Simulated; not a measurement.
The system is Al2O3.

```
Al O
1.0
     2.88432    0.00000    0.00000
    -1.44216    2.49790    0.00000
     0.00000    0.00000    9.33675
Al O
2 3
Direct
  0.00000 0.00000 0.85001
  0.00000 0.00000 0.14999
  0.33333 0.66667 0.77768
  0.66667 0.33333 0.00000
  0.33333 0.66667 0.22232
```

Measurements of this composition are mostly on another form, of space group No. 167.

Base run:

| Item | Value |
| --- | --- |
| Program | unnamed code |
| Functional | r2SCAN |
| Potentials or basis | all-electron LAPW, scalar-relativistic |
| Cutoff | 406 eV (chosen from the basis error) |
| Basis error allowed | 0.002 eV/atom |
| k mesh | 11 × 11 × 3 |
| Occupations | fermi-dirac, width 0.05 eV |
| Spin | no spin polarisation |

Its results: band gap on the k mesh 5.65 eV, indirect (least direct gap 5.88 eV); pressure -4.5 GPa; largest force 0.377 eV/Å.

Question: The run is repeated on the same cell with these changes: functional from r2SCAN to PBEsol. What comes out?

Answer: Band gap on the k mesh 4.77 eV, indirect (least direct gap 5.01 eV); pressure -2.9 GPa; largest force 0.141 eV/Å.

r2SCAN gives the wider gap, since meta-GGAs in the generalised Kohn-Sham scheme recover part of the derivative discontinuity.

Wall times with 5 atoms in the input: PBEsol band structure, 29 s; r2SCAN band structure, 33 s. They ran on 4 threads of Intel Xeon at 2.5 GHz (Skylake/Cascade Lake). This isn't a like-for-like benchmark. The hosts were shared, so the times are rough. The program was a development build.
